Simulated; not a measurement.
# In (P6_3/mmc): relaxation of cell and atoms with PBEsol

Aim: the relaxation of cell and atoms of In with PBEsol.

Program: an electronic-structure code. These are calculated values, not measurements. Logs are shortened: lines on timing, memory, paths and dates and some standing lists are left out, and cuts for length are marked.

### Step 1. The structure

The structure is hexagonal, space group P6_3/mmc (No. 194). The conventional cell has a = 3.335 Å, b = 3.335 Å, c = 5.509 Å, α = 90.00°, β = 90.00°, γ = 120.00°. In (site symmetry -6m2) is surrounded by 12 In at 3.34 to 3.36 Å.

This isn't the form of In at room conditions, which is tetragonal.

### Step 2. Relaxation of cell and atoms, PBEsol, target pressure 30 GPa, at which the enthalpy is minimised

input.yaml reads:

```yaml
crystal:
  lattice:
    - [3.335484782, 0.0, 0.0]
    - [-1.667742391, 2.8886145552, 0.0]
    - [0.0, 0.0, 5.50914292]
  atoms:
    - { symbol: In, position: [0.6666666667, 0.3333333333, 0.75] }
    - { symbol: In, position: [0.3333333333, 0.6666666667, 0.25] }
hamiltonian:
  xc: pbesol
  pseudopotentials: { kind: paw }
kpoints:
  mp_grid: { grid: [9, 9, 5] }
scf:
  occupations: { method: fermi_dirac, width: 0.05 }
output:
  forces: true
  stress: true
  eigenvalues: true
  write_density: true
  write_potential: true
  elf: true
  volumetric_format: npy
relax:
  f_tol: 0.01
  max_steps: 40
  cell: { stress_tol: 0.05, p_target: 30.0 }
```

Potentials or basis: built-in PAW.

Launch:

```
dft run input.yaml --threads 2 --pin off --max-ram 5632MiB --backend cpu --events-out ev --progress --plain --runs-dir out
```

The log of the run:

```text
Warning: RAYON_NUM_THREADS=2 ignored (pool sized by the plan → 2); use --threads N
Engine: dft, x86_64-unknown-linux-gnu
Pseudopotentials: kind: paw
Pseudopotential: In, paw, valence charge 13, recommended cutoff 420 eV (normal), In.paw
Functional definition: PBEsol
  exchange = pbesol_x
  correlation = pbesol_c
Crystal: 2 atoms, lattice volume = 53.080 Å³
Basis set: ecut = 420 eV, 1051 PW (Γ), exchange–correlation on 48×48×80 points (8 copies of the dense FFT grid, shifted against one another)
Bands: 17, of which v1, the nominal top of the filled ones, is band 13 counted from 1 (12 counted from 0)
Symmetry: 24 space group operations
Space group: P63/mmc (ITA 194), of the structure as read, at distance tolerance 3.8e-5 Å
k-points: 36 of 405
Non-local potential: In, projectors of the file, l = 0: 2, l = 1: 2, l = 2: 2, l = 3: 2
PAW form: soft (Blöchl's): semilocal exchange-correlation on the pseudo side does not see the compensation charge
PAW frozen core: In, regenerated for the run's functional, and the local potential with it (the file was generated under x = pbe(κ = 0.804, μ = 0.2195149727645171), c = pbe(β = 0.06672455060314922))
PAW one-centre angular grid: In, 590 points (default); XC on 64 Gauss nodes
Initial density: superposition of atomic densities (neutral atoms: chi_scale 0, normalization atom), corrected by the library's trained network
Initial wavefunctions: pseudopotential atomic-orbital guess
Functional: x = pbesol(κ = 0.804, μ = 0.12345679012345678), c = pbesol(β = 0.046)
SCF iter   1: F=—  HF=-11050.780239 eV  |F-HF|=—  |Δ(HF+E_count)|=         —  Δρ=3.06e-3  dr2=5.26e-3  ethr=1.77e-3  ⟨swp⟩=6.2  Hψ=3120  notcnv=0
preconditioner: auto → Kerker (q_TF=auto, 2.422 Å⁻¹)  [metal: Δε(μ)=0.094 eV  Ē_g=15.754 eV  σ=0.050 eV  W_gap=0.42  n_scr=10 (ndim 8)  ℏωp=26.0 eV  f_vac=0.000  D(μ)=1.71/eV (n_scr^D=10)]
SCF iter   2: F=—  HF=-11050.776068 eV  |F-HF|=—  |Δ(HF+E_count)|=   4.17e-3  Δρ=1.42e-3  dr2=1.41e-3  ethr=2.02e-5  ⟨swp⟩=2.2  Hψ=1298  notcnv=0
SCF iter   3: F=—  HF=-11050.775541 eV  |F-HF|=—  |Δ(HF+E_count)|=   5.28e-4  Δρ=4.97e-4  dr2=1.09e-4  ethr=5.41e-6  ⟨swp⟩=2.0  Hψ=1045  notcnv=0
SCF iter   4: F=—  HF=-11050.775534 eV  |F-HF|=—  |Δ(HF+E_count)|=   6.93e-6  Δρ=3.61e-4  dr2=4.85e-5  ethr=4.19e-7  ⟨swp⟩=2.0  Hψ=1058  notcnv=0
SCF iter   5: F=—  HF=-11050.775506 eV  |F-HF|=—  |Δ(HF+E_count)|=   2.72e-5  Δρ=3.66e-5  dr2=5.55e-7  ethr=1.87e-7  ⟨swp⟩=2.2  Hψ=1045  notcnv=0
SCF iter   6: F=-11050.775506 eV  HF=-11050.775506 eV  |F-HF|=1.71e-9  |Δ(HF+E_count)|=   1.44e-7  Δρ=4.12e-6  dr2=8.68e-9  ethr=3.85e-10  ⟨swp⟩=9.9  Hψ=4440  notcnv=0
SCF 1 converged in 6 iterations: F = -11050.775506 eV  dr2 = 8.68e-9
relax step   1: F+E_penalty+E_count = -11050.77550633 eV  Δ(F+E_penalty+E_count) = +0.000e0 eV  max|allowed force component| = 4.163e-17 eV/Å  Δτ_max = 0.0000 Å  P = -1.380 GPa  Ω = 53.080 Å³  (6 SCF iters, dr2 threshold 1.00e-7 eV, accepted)
Crystal: 2 atoms, lattice volume = 45.734 Å³
Basis set: ecut = 420 eV, 893 PW (Γ), exchange–correlation on 48×48×80 points (8 copies of the dense FFT grid, shifted against one another)
Initial density: handed on by an earlier stage of this run
Initial wavefunctions: those handed on with the density
iter 1 solved again at ethr=2.76e-5 eV; its pass at ethr=3.10e-3 eV (dr2=7.17e-3 eV) is discarded
SCF iter   1: F=—  HF=-11050.684383 eV  |F-HF|=—  |Δ(HF+E_count)|=         —  Δρ=3.66e-3  dr2=7.76e-3  ethr=2.76e-5  ⟨swp⟩=2.0  Hψ=4065  notcnv=0
preconditioner: auto → none  [insulator: Δε(μ)=0.162 eV  Ē_g=16.411 eV  σ=0.050 eV  W_gap=0.64  n_scr=10 (ndim 8)  ℏωp=28.0 eV  f_vac=0.000  D(μ)=0.96/eV (n_scr^D=2)  ε∞_Penn≈3.9]
SCF iter   2: F=—  HF=-11050.681397 eV  |F-HF|=—  |Δ(HF+E_count)|=   2.99e-3  Δρ=1.83e-3  dr2=6.90e-4  ethr=2.76e-5  ⟨swp⟩=2.0  Hψ=1217  notcnv=0
SCF iter   3: F=—  HF=-11050.681309 eV  |F-HF|=—  |Δ(HF+E_count)|=   8.86e-5  Δρ=6.22e-4  dr2=9.10e-5  ethr=2.65e-6  ⟨swp⟩=1.0  Hψ=612  notcnv=0
SCF iter   4: F=—  HF=-11050.681300 eV  |F-HF|=—  |Δ(HF+E_count)|=   8.54e-6  Δρ=2.28e-5  dr2=1.49e-7  ethr=7.69e-10  ⟨swp⟩=8.8  Hψ=5008  notcnv=0
[... 56 lines left out ...]
SCF iter   4: F=—  HF=-11049.860951 eV  |F-HF|=—  |Δ(HF+E_count)|=   3.14e-8  Δρ=4.12e-6  dr2=2.11e-9  ethr=3.13e-10  ⟨swp⟩=2.0  Hψ=1001  notcnv=0
SCF iter   5: F=-11049.860951 eV  HF=-11049.860951 eV  |F-HF|=0.00e0  |Δ(HF+E_count)|=  9.73e-10  Δρ=1.31e-7  dr2=2.94e-12  ethr=1.00e-12  ⟨swp⟩=5.1  Hψ=3043  notcnv=0
SCF 8 converged in 5 iterations: F = -11049.860951 eV  dr2 = 2.94e-12
relax step   8: F+E_penalty+E_count = -11049.86095091 eV  Δ(F+E_penalty+E_count) = +2.332e-3 eV  max|allowed force component| = 3.701e-17 eV/Å  Δτ_max = 0.0000 Å  P = +29.948 GPa  Ω = 37.701 Å³  stress off target by 5.63e-2 GPa  SCF on the basis re-selected at this cell (its energy is not comparable with the rows above)  (5 SCF iters)
basis re-selected at this cell: Δ(F+E_penalty+E_count) = +2.332e-3 eV, ΔP = -0.052 GPa vs the last step (what re-selecting the basis moved, of the pressure what is left beyond the Pulay correction that the steps carried, after the strain that the cell walked since its last selection, with what the two solves' SCF thresholds leave and, on support functions, any second-order correction that the steps lacked; it is no measure of the basis error at this ecutwfc). The dense FFT grid was sized anew with the basis: this SCF ran on 20×20×36 points, the steps before it on 24×24×40, so part of this shift can come from that change (see relax.cell in the input reference). This SCF's stress stands 5.63e-2 GPa from its target on what of the cell is left free (relax.cell.stress_tol is 5.00e-2 GPa) and its largest allowed force component is 3.70e-17 eV/Å (relax.f_tol is 1.00e-2 eV/Å): not within both, so this SCF does not close the relaxation
Crystal: 2 atoms, lattice volume = 37.690 Å³
iter 1 solved again at ethr=8.23e-11 eV; its pass at ethr=3.10e-3 eV (dr2=2.14e-8 eV) is discarded
SCF iter   1: F=—  HF=-11049.858832 eV  |F-HF|=—  |Δ(HF+E_count)|=         —  Δρ=1.18e-5  dr2=5.89e-8  ethr=8.23e-11  ⟨swp⟩=3.0  Hψ=3735  notcnv=0
preconditioner: auto → none  [insulator: Δε(μ)=0.148 eV  Ē_g=17.536 eV  σ=0.050 eV  W_gap=0.53  n_scr=8 (ndim 8)  ℏωp=30.8 eV  f_vac=0.000  D(μ)=0.41/eV (n_scr^D=2)  ε∞_Penn≈4.1]
SCF iter   2: F=-11049.858833 eV  HF=-11049.858833 eV  |F-HF|=9.64e-10  |Δ(HF+E_count)|=   6.32e-7  Δρ=5.01e-6  dr2=4.20e-9  ethr=3.05e-11  ⟨swp⟩=5.1  Hψ=3381  notcnv=0
SCF 9 converged in 2 iterations: F = -11049.858833 eV  dr2 = 4.20e-9
relax step   9: F+E_penalty+E_count = -11049.85883281 eV  Δ(F+E_penalty+E_count) = +2.118e-3 eV  max|allowed force component| = 1.527e-16 eV/Å  Δτ_max = 0.0000 Å  P = +30.001 GPa  Ω = 37.690 Å³  energy of the carried Pulay correction = +4.408e-6 eV  (2 SCF iters, dr2 threshold 7.92e-9 eV, accepted)
iter 1 solved again at ethr=2.12e-7 eV; its pass at ethr=3.10e-3 eV (dr2=5.52e-5 eV) is discarded
SCF iter   1: F=—  HF=-11049.858828 eV  |F-HF|=—  |Δ(HF+E_count)|=         —  Δρ=4.42e-6  dr2=4.12e-9  ethr=2.12e-7  ⟨swp⟩=3.0  Hψ=4510  notcnv=0
eigensolver tolerance schedule: the retry pair's looser diagonalisation over-reported the residual by 13374.41 of it (diagonalisation noise at 10.80 of the residual, at the tolerance the schedule requests for it); recorded, not acted on — ethr = c·dr2/N_el stays at c = 1.0e-1
SCF iter   2: F=—  HF=-11049.858827 eV  |F-HF|=—  |Δ(HF+E_count)|=   1.09e-6  Δρ=3.55e-6  dr2=1.64e-9  ethr=1.59e-11  ⟨swp⟩=3.1  Hψ=1520  notcnv=0
SCF iter   3: F=—  HF=-11049.858827 eV  |F-HF|=—  |Δ(HF+E_count)|=  6.71e-10  Δρ=7.38e-7  dr2=2.24e-10  ethr=6.30e-12  ⟨swp⟩=2.0  Hψ=972  notcnv=0
SCF iter   4: F=—  HF=-11049.858827 eV  |F-HF|=—  |Δ(HF+E_count)|=  5.46e-11  Δρ=5.00e-7  dr2=4.49e-11  ethr=1.00e-12  ⟨swp⟩=2.2  Hψ=1000  notcnv=0
SCF iter   5: F=-11049.858827 eV  HF=-11049.858827 eV  |F-HF|=9.09e-12  |Δ(HF+E_count)|=  2.36e-11  Δρ=1.51e-7  dr2=4.02e-12  ethr=1.00e-12  ⟨swp⟩=6.1  Hψ=3159  notcnv=0
SCF 10 converged in 5 iterations: F = -11049.858827 eV  dr2 = 4.02e-12
relax step  10: F+E_penalty+E_count = -11049.85882731 eV  Δ(F+E_penalty+E_count) = +5.501e-6 eV  max|allowed force component| = 1.897e-16 eV/Å  Δτ_max = 0.0000 Å  P = +30.001 GPa  Ω = 37.690 Å³  stress off target by 7.65e-4 GPa  SCF on the basis re-selected at this cell (its energy is not comparable with the rows above)  (5 SCF iters)
basis re-selected at this cell: Δ(F+E_penalty+E_count) = +5.501e-6 eV, ΔP = +0.000 GPa vs the last step (what re-selecting the basis moved, of the pressure what is left beyond the Pulay correction that the steps carried, after the strain that the cell walked since its last selection, with what the two solves' SCF thresholds leave and, on support functions, any second-order correction that the steps lacked; it is no measure of the basis error at this ecutwfc). This SCF's stress stands 7.65e-4 GPa from its target on what of the cell is left free (relax.cell.stress_tol is 5.00e-2 GPa) and its largest allowed force component is 1.90e-16 eV/Å (relax.f_tol is 1.00e-2 eV/Å): within both
SCF converged after 5 iterations
Free energy (F): -11049.858827 eV
Harris-Foulkes:  -11049.858827 eV  (|F-HF|=9.09e-12)
Internal energy: -11049.855238 eV  (E = F + TS)
E sigma→0 (E₀):  -11049.857032 eV
Entropy (-TS):   -0.003590 eV (-1.795 meV/atom)
Fermi energy:    15.680663 eV
--- Per-component energies (eV) ---
  E_band       = 77.325173
  E_kinetic    = 494.214485
  E_local      = -1737.637148  (includes V_loc(G=0)·N_el)
  E_nonlocal   = 735.518480
  E_hartree    = 695.705826
  E_xc         = -433.414928
  E_vxc        = -207.915520  (∫ρ·V_xc dr)
  E_paw        = -8163.547386  (= ΣΔE_a)
  E_vpaw       = -598.266920  (= ΣTr[D̂ρ^β])
  E_aug_tail   = 0.000050  (compensation charges beyond the density's cutoff)
  E_ewald      = -2641.166423
  E_core_change = 0.471805  (= ΣΔE_core)
  E_smearing   = -0.003590  (= −TS)
  E_closure    = -0.000000  (closes the sum)
  Σ components = -11049.858827   (vs F -11049.858827, Δ=0.00e0)
--- Forces (eV/Å), atoms counted from 1 ---
  atom   1  In     0.00000000     0.00000000     0.00000000
  atom   2  In    -0.00000000    -0.00000000     0.00000000
  max |Σ_I F_I| component: 2.78e-17 eV/Å
--- Stress (GPa, compression-positive) ---
       30.000718       0.000000       0.000000
        0.000000      30.000718       0.000000
        0.000000       0.000000      30.000765
  P = ⅓ Tr σ = 30.0007 GPa (300.007 kbar)
--- Band table (eV; the first three rows and the last of 36) ---
  k-point 0: bands = ["0.0725", "0.3819", "0.4339", "0.4339", "0.5123", "0.5123", "0.6447", "0.6447", "1.0910", "1.0910", "3.3025", "10.5017", "11.1560", "26.3188", "26.3188", "26.9906", "28.4335"]
  k-point 1: bands = ["0.1101", "0.3668", "0.4008", "0.4008", "0.4833", "0.4833", "0.7282", "0.7282", "1.0704", "1.0704", "3.5885", "8.1114", "14.0646", "25.8777", "26.5596", "26.5596", "26.9892"]
  k-point 2: bands = ["0.2042", "0.3059", "0.3863", "0.3863", "0.4240", "0.4240", "0.8747", "0.8747", "0.9992", "0.9992", "4.4759", "5.9909", "17.7276", "21.7516", "27.1026", "27.2200", "27.2200"]
  k-point 35: bands = ["0.2047", "0.2047", "0.3448", "0.5750", "0.6531", "0.6531", "0.7465", "0.7667", "1.1017", "1.1017", "12.8931", "12.8931", "13.9451", "14.3474", "14.3474", "15.3831", "24.5649"]
--- Relaxed structure (8 steps of the walk, 8 accepted, 2 SCFs on fresh bases) ---
  F+E_penalty+E_count = -11049.85882731 eV   max|allowed force component| = 1.897e-16 eV/Å   (the final SCF, on the basis selected at the relaxed cell)
  cell:  # Å, volume = 37.6896 Å³
    - [2.990504771842176, -1.101673321499045e-34, 1.358485185732448e-17]
    - [-1.495252385921088, 2.5898531025539113, -6.792425928662237e-18]
    - [2.2437785005717817e-17, 4.140744311365141e-33, 4.866328806182473]
  atoms:
    - { symbol: In, position: [0.6666666666666666, 0.3333333333333333, 0.7499999999999998] }
    - { symbol: In, position: [0.3333333333333333, 0.6666666666666666, 0.24999999999999997] }
```

Run time: 16 s. Hardware: 2 threads of Intel Xeon Platinum 8259CL at 2.50GHz (Skylake/Cascade Lake), shared host; peak memory 0.41 GiB.

What came out:

```yaml
Free_energy: -11049.8588 eV
Relaxed_volume: 18.84 Å³/atom
Relaxed_cell: a = 2.991 Å, b = 2.991 Å, c = 4.866 Å, α = 90.00°, β = 90.00°, γ = 120.00°
Space_group_after_relaxing_to_0.05_Å: P6_3/mmc (No. 194)
Energy_change_on_relaxing_the_enthalpy_is_what_falls: +458.3 meV/atom
Ionic_steps: 10
Pressure_after_relaxing: 30.0 GPa
Band_gap_on_the_k_mesh: none (metal or under the smearing width)
```

The path:
| step | energy change (eV) | largest force (eV/Å) | volume (Å³) |
| --- | --- | --- | --- |
| 1 | 0.0000 | 0.0000 | 53.08 |
| 2 | 0.0942 | 0.0000 | 45.73 |
| 3 | 0.5893 | 0.0000 | 39.72 |
| 4 | 1.0864 | 0.0000 | 36.83 |
| 5 | 0.9124 | 0.0000 | 37.70 |
| 6 | 0.9120 | 0.0000 | 37.70 |
| 7 | 0.9122 | 0.0000 | 37.70 |
| 8 | 0.9146 | 0.0000 | 37.70 |
| 9 | 0.9167 | 0.0000 | 37.69 |
| 10 | 0.9167 | 0.0000 | 37.69 |

Final structure:
```
In
1.0
     2.99050    0.00000    0.00000
    -1.49525    2.58985    0.00000
     0.00000    0.00000    4.86633
In
2
Cartesian
  1.4953 0.8633 3.6497
  0.0000 1.7266 1.2166
```

Caveat: the volume moved by over 15 %; the plane-wave basis is chosen anew once the cell has moved, so the energies of steps on either side of that aren't comparable; the PAW data sets come from PBE, with cores solved anew for the run's functional, which leaves a small shift of forces and pressure.
